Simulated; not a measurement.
FeCo$_{3}$: equilibrium cell

Method: plane-wave DFT with PAW (420 eV, 500 eV for r²SCAN). Each run relaxes cell and atoms to zero pressure from this start:

```cif
data_structure
_symmetry_space_group_name_H-M 'P 1'
_symmetry_Int_Tables_number 1
_cell_length_a 3.5357
_cell_length_b 3.5357
_cell_length_c 3.5357
_cell_angle_alpha 90.000
_cell_angle_beta 90.000
_cell_angle_gamma 90.000
_cell_volume 44.20
loop_
_atom_site_label
_atom_site_type_symbol
_atom_site_fract_x
_atom_site_fract_y
_atom_site_fract_z
_atom_site_occupancy
Fe1 Fe 0.00000 0.00000 0.00000 1
Co1 Co 0.50000 0.50000 0.00000 1
Co2 Co 0.50000 0.00000 0.50000 1
Co3 Co 0.00000 0.50000 0.50000 1
```

- Γ-centred k-mesh: 12×12×12
- occupation rule: Gaussian smearing, 0.1 eV
- list of starting moments (μB, in atom order): 3.21 2.09 2.09 2.09
- check for lower electronic states after the SCF: on

Lengths are those of the conventional cell, space group Pm-3m.

Order by relaxed volume, smallest first.
A. LDA
B. PBEsol
C. r2SCAN
D. PBE

A (10.14 Å³/atom), B (10.61 Å³/atom), C (11.06 Å³/atom), D (11.14 Å³/atom).

| functional | a (Å) | volume (Å³/atom) | gap on mesh (eV) |
| --- | --- | --- | --- |
| LDA | 3.436 | 10.14 | metal |
| PBEsol | 3.488 | 10.61 | metal |
| PBE | 3.545 | 11.14 | metal |
| r2SCAN | 3.537 | 11.06 | metal |

Cost: 4 runs of about 11 core-minutes in all, on Oxide Virtual Turin-like Processor (Zen 5) (shared hosts).